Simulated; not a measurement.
## Ti6Sn5 — ⁴⁹Ti nuclear quadrupole resonance

Cell: a COD entry, atoms as given.

```cif
data_Ti6Sn5
_symmetry_space_group_name_H-M 'P6_3/mmc'
_symmetry_Int_Tables_number 194
_cell_length_a 9.2200
_cell_length_b 9.2200
_cell_length_c 5.6900
_cell_angle_alpha 90.000
_cell_angle_beta 90.000
_cell_angle_gamma 120.000
loop_
_atom_site_label
_atom_site_type_symbol
_atom_site_symmetry_multiplicity
_atom_site_Wyckoff_symbol
_atom_site_fract_x
_atom_site_fract_y
_atom_site_fract_z
Ti1 Ti 6 h 0.1650 0.3300 0.2500
Ti7 Ti 6 g 0.5000 0.0000 0.0000
Sn13 Sn 2 c 0.3333 0.6667 0.2500
Sn15 Sn 2 a 0.0000 0.0000 0.0000
Sn17 Sn 6 h 0.7950 0.5900 0.2500
```

One atom of each set is listed.

Level of theory: DFT, PBE, plane waves and PAW, scalar-relativistic, 420 eV cutoff, Γ-centred 4×4×6 k-points, Fermi–Dirac smearing 0.05 eV.

⁴⁹Ti: I = 7/2, Q = 247.0 mb (year-2017 value). Static lattice, zero field.

**Question.** Predict the zero-field ⁴⁹Ti lines of each site.

**Answer.** For I = 7/2 and η = 0 the lines are |C_Q|/14 times 1, 2 and 3; η shifts the lowest up most.

```tsv
site	atoms	V_zz (10²¹ V/m²)	C_Q (MHz)	η	line frequencies (MHz)
Ti1	6	-1.65	-9.87	0.90	1.30, 1.74, 1.93
Ti7	6	4.33	25.8	0.04	1.85, 3.69, 5.54
```

**Question.** And for Ti-47 (I = 5/2, Q = 302.0 mb) on Ti7?

**Answer.** C_Q scales with Q to 31.6 MHz, with lines at 4.75, 9.48 MHz.

The largest force is 1.5 eV/Å, so the atoms aren't at the calculated equilibrium and relaxing them would move these values. With no gap above 0.1 eV, as in a metal, the gradients can converge slowly in k. Without spin–orbit coupling (the program notes it for Sn) the gradients can shift by some per cent, and by up to a factor of two, as the program warns.

Timing: the run behind this (22 atoms in its input) needed 34 s (wall time) on one thread of AMD EPYC 9R45 (Zen 5), with a peak memory of 1.4 GiB. Command: `dft run input.yaml --threads 1 --pin off --max-ram 3072MiB --backend cpu --events-out ev --progress --plain --runs-dir out`. The host was shared, so the time is rough. The program was a development build.
